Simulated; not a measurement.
Crystal: CdTe.

```xyz
2
Lattice="0.0000 3.2050 3.2050 3.2050 0.0000 3.2050 3.2050 3.2050 0.0000" Properties=species:S:1:pos:R:3 pbc="T T T"
Te    4.8075    4.8075    4.8075
Cd    0.0000    0.0000    0.0000
```

Program: an electronic-structure code. Alike in all runs: cell as given; cutoff (eV) 260; basis error allowed 0.001 eV/atom.

Problem. Order these runs on this cell by their band gap on the k mesh, lowest first.
A. level r2SCAN; potentials or basis all-electron LAPW, scalar-relativistic; spin off; k mesh 7 × 7 × 7; smearing fermi-dirac 0.05 eV
B. level LDA; potentials or basis all-electron LAPW, relativistic spinors; spin SOC, no magnetisation; k mesh 5 × 5 × 5; smearing fermi-dirac 0.05 eV
C. level PBE; potentials or basis all-electron LAPW, scalar-relativistic; spin off; k mesh 7 × 7 × 7; smearing gaussian 0.05 eV

Solution. B (0.32 eV), C (0.87 eV), A (1.39 eV).

Caveats: spin-orbit coupling is left out, which moves the levels of the heavy elements (some runs).

Wall time of the runs with 2 atoms in the input: PBE single point, 11 s; r2SCAN band structure, 21 s; LDA band structure with spin-orbit coupling, 74 s. They ran on one thread of Arm Neoverse V2. Each time covers all that its run computed. The hosts were shared, and the program was a development build.
